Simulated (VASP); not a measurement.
# MoSe2 in VASP: equation of state, part 2 of 2

VASP 6.6.1. Earlier steps stand in the parts before.

### 7 Equation of state, PBE, 59.34 Å³/atom (volume scaled by 1.06)

Input file INCAR:

```
SYSTEM = MoSe2
PREC = Accurate
ENCUT = 520
EDIFF = 1E-7
ISMEAR = -1
SIGMA = 0.05
LREAL = .FALSE.
LASPH = .TRUE.
NELM = 60
ALGO = Normal
ISIF = 2
LWAVE = .FALSE.
LCHARG = .FALSE.
GGA = PE
NBANDS = 20
```

Input file KPOINTS:

```
Automatic mesh
0
G
  9 9 2
  0 0 0
```

Input file POSCAR:

```
MoSe2
1.0
    3.3854866542      0.0000000000      0.0000000000
   -1.6927433271      2.9319174467      0.0000000000
    0.0000000000      0.0000000000     17.9362668766
Mo Se
1 2
Direct
    0.0000000000      0.0000000000      0.0000000000
    0.3333333333      0.6666666667      0.9059876900
    0.3333333333      0.6666666667      0.0940123100
```

Potentials or basis: VASP PAW PBE potentials, release 64 (Mo_sv, Se).

Run with:

```sh
cat potpaw_PBE.64/Mo_sv/POTCAR potpaw_PBE.64/Se/POTCAR > POTCAR
mpirun -np 1 vasp_std > vasp.out
```

OUTCAR:

```text
SYSTEM = MoSe2
   PREC = Accurate
   ENCUT = 520
   EDIFF = 1E-7
   ISMEAR = -1
   LREAL = .FALSE.
   LASPH = .TRUE.
   NELM = 60
   ISIF = 2
   GGA = PE

 Found     24 irreducible k-points:

 Following reciprocal coordinates:
            Coordinates               Weight
  0.000000  0.000000  0.000000      1.000000
  0.111111 -0.000000  0.000000      6.000000
  0.222222 -0.000000  0.000000      6.000000
  0.333333  0.000000  0.000000      6.000000
  0.444444 -0.000000  0.000000      6.000000
  0.111111  0.111111  0.000000      6.000000
   k-points           NKPTS =     24   k-points in BZ     NKDIM =     24   number of bands    NBANDS=     20
   number of dos      NEDOS =    301   number of ions     NIONS =      3
   total plane-waves  NPLWV = 109760
   dimension x,y,z NGX =    28 NGY =   28 NGZ =  140
   dimension x,y,z NGXF=    56 NGYF=   56 NGZF=  280
   ions per type =               1   2
   NGX,Y,Z   is equivalent  to a cutoff of  13.75, 13.75, 12.98 a.u.
   NGXF,Y,Z  is equivalent  to a cutoff of  27.50, 27.50, 25.95 a.u.
 SYSTEM =  MoSe2
   PREC   = accura    normal or accurate (medium, high low for compatibility)
   ISTART =      0    job   : 0-new  1-cont  2-samecut
   ICHARG =      2    charge: 1-file 2-atom 10-const
   ISPIN  =      1    spin polarized calculation?
   LNONCOLLINEAR =      F non collinear calculations
   LSORBIT =      F    spin-orbit coupling
   LASPH  =      T    aspherical Exc in radial PAW
   ENCUT  =  520.0 eV  38.22 Ry    6.18 a.u.   6.29  6.29 33.35*2*pi/ulx,y,z
   NELM   =     60;   NELMIN=  2; NELMDL= -5     # of ELM steps
   EDIFF  = 0.1E-06   stopping-criterion for ELM
   LREAL  =      F    real-space projection
   EDIFFG = 0.1E-05   stopping-criterion for IOM
   NSW    =      0    number of steps for IOM
   IBRION =     -1    ionic relax: 0-MD 1-quasi-New 2-CG
   NFREE  =      0    steps in history (QN), initial steepest desc. (CG)
   ISIF   =      2    stress and relaxation
   ISYM   =      2    0-nonsym 1-usesym 2-fastsym
   POTIM  = 0.5000    time-step for ionic-motion
   TEBEG  =    0.0;   TEEND  =   0.0 temperature during run
   PSTRESS=    0.0 pullay stress
   NELECT =      26.0000    total number of electrons
   NUPDOWN=      -1.0000    fix difference up-down
   EMIN   =  10.00;   EMAX   =-10.00  energy-range for DOS
   EFERMI =   0.00;   METHOD = LEGACY
   ISMEAR =    -1;   SIGMA  =   0.05  broadening in eV -4-tet -1-fermi 0-gaus
   EFERMI_NEDOS =   21; number of points for ismear=-14 and -15
   IALGO  =     38    algorithm
   IMIX   =      4    mixing-type and parameters
     AMIX     =   0.40;   BMIX     =  1.00
     AMIX_MAG =   1.60;   BMIX_MAG =  1.00
  volume/ion in A,a.u.               =      59.34       400.48
  Fermi-wavevector in a.u.,A,eV,Ry     =   0.862113  1.629158 10.112384  0.743239
  Thomas-Fermi vector in A             =   1.979867
   LORBIT       =      0    0 simple, 1 ext, 2 COOP (PROOUT), +10 PAW based schemes
   GGA     = PE    functional components
   LHFCALC =     F    Hartree Fock is set to
   AEXX    =    0.0000 exact exchange contribution
   IVDW    =     0    specifies the selected vdW correction
   LEPSILON=     F    determine dielectric tensor
   LRPA    =     F    only Hartree local field effects (RPA)
 non-spin polarized calculation
  energy-cutoff  :      520.00
  volume of cell :      178.03
 maximum number of plane-waves:      4867
 NGX is ok and might be reduce to    28
   NGX = 13   NGY = 13   NGZ = 67

 number of electron      25.9999996 magnetization

 Free energy of the ion-electron system (eV)
  ---------------------------------------------------
  ext. energy  EPLUGINS =         0.00000000
  ---------------------------------------------------
  free energy    TOTEN  =       -19.93916618 eV

  energy without entropy =      -19.93916603  energy(sigma->0) =      -19.93916610

 E-fermi :  -0.8089     XC(G=0):  -4.3436

 val. band max:       -1.4663420576   @ k =   0.3333   0.3333   0.0000
 cond. band min:      -0.1542421924   @ k =   0.3333   0.3333   0.5000
 fundamental gap:      1.3120998652
 Fermi energy:        -0.8088652037

 k-point     1 :       0.0000    0.0000    0.0000
  band No.  band energies     occupation
      1     -62.3854      2.00000
      2     -36.4842      2.00000
      3     -36.3734      2.00000
      4     -36.3734      2.00000
      5     -15.3591      2.00000
      6     -14.4410      2.00000
[... 12 lines left out ...]
     19       3.6332      0.00000
     20       4.0510      0.00000

 k-point     2 :       0.1111   -0.0000    0.0000
  band No.  band energies     occupation
      1     -62.3836      2.00000
      2     -36.4797      2.00000
      3     -36.3959      2.00000
      4     -36.3786      2.00000
      5     -15.2120      2.00000
      6     -14.3589      2.00000
[... 84 lines left out ...]
 k-point     6 :       0.1111    0.1111    0.0000
  band No.  band energies     occupation
      1     -62.3803      2.00000
      2     -36.4717      2.00000
      3     -36.4334      2.00000
      4     -36.3898      2.00000
      5     -14.9371      2.00000
      6     -14.2059      2.00000
[... 12 lines left out ...]
     19       4.2811      0.00000
     20       5.1071      0.00000

 [... further k-points ...]
[... 5 lines left out ...]
  --------------------------------------------------------------------------------------
  -------------------------------------------------------------------------------------
  Total       -2.1022390     -2.1022390     -1.9061795      0.0000000      0.0000000      0.0000000
  in kB      -18.9185464    -18.9185464    -17.1541608      0.0000000      0.0000000      0.0000000
  external PRESSURE =     -18.3304179 kB  Pullay stress =       0.0000000 kB

 VOLUME and BASIS-vectors are now :
 -----------------------------------------------------------------------------
  energy-cutoff  :      520.00
  volume of cell :      178.03
      direct lattice vectors                 reciprocal lattice vectors
     3.385486654  0.000000000  0.000000000     0.295378509  0.170536862  0.000000000
    -1.692743327  2.931917447  0.000000000     0.000000000  0.341073723  0.000000000
     0.000000000  0.000000000 17.936266877     0.000000000  0.000000000  0.055752962

 POSITION                                       TOTAL-FORCE (eV/Angst)
 -----------------------------------------------------------------------------------
      0.00000      0.00000      0.00000        -0.000000      0.000000      0.000000
     -0.00000      1.95461     16.25004         0.000000     -0.000000      0.563017
     -0.00000      1.95461      1.68623         0.000000     -0.000000     -0.563017
 -----------------------------------------------------------------------------------
    total drift:                                0.000000     -0.000000     -0.000000

  FREE ENERGIE OF THE ION-ELECTRON SYSTEM (eV)
  ---------------------------------------------------
  free  energy   TOTEN  =       -19.9391661814 eV

  energy  without entropy=      -19.9391660283  energy(sigma->0) =      -19.93916610
```

stdout:

```text
POSCAR found type information on POSCAR MoSe
 POSCAR found :  2 types and       3 ions
 scaLAPACK will be used
 LDA part: xc-table for (Slater+PW92), standard interpolation
 POSCAR, INCAR and KPOINTS ok, starting setup
 FFT: planning ... GRIDC
 FFT: planning ... GRID_SOFT
 FFT: planning ... GRID
 WAVECAR not read
 entering main loop
```

It took 3.3 min on 1 thread of Intel Xeon Platinum 8375C at 2.90GHz (Ice Lake), shared host; peak memory 0.36 GiB.

What came out:

```
Free energy            : -19.9392 eV
Largest force          : 0.563 eV/Å
Band gap on the k mesh : 1.31 eV, direct
```

### 8 Equation of state, PBE

Potentials or basis: VASP PAW PBE potentials, release 64 (Mo_sv, Se).

No new run: the results of the series are fitted here.

Results:

```
Equilibrium volume                        : 56.64 Å³/atom
Bulk modulus at fixed shape and positions : 44 GPa
Pressure derivative of the bulk modulus   : 4.5
```

Energy against volume, from the lowest point:
```
volume (Å³/atom)  energy (meV/atom)
          52.627              43.75
          53.746              21.65
          54.866               7.52
          55.986               0.55
          57.106               0.00
          58.225               5.20
          59.345              15.57
```

Caveat: the cell was scaled at fixed shape and fractional positions, which overstates the stiffness of a crystal with free parameters, most of all of layers and chains.
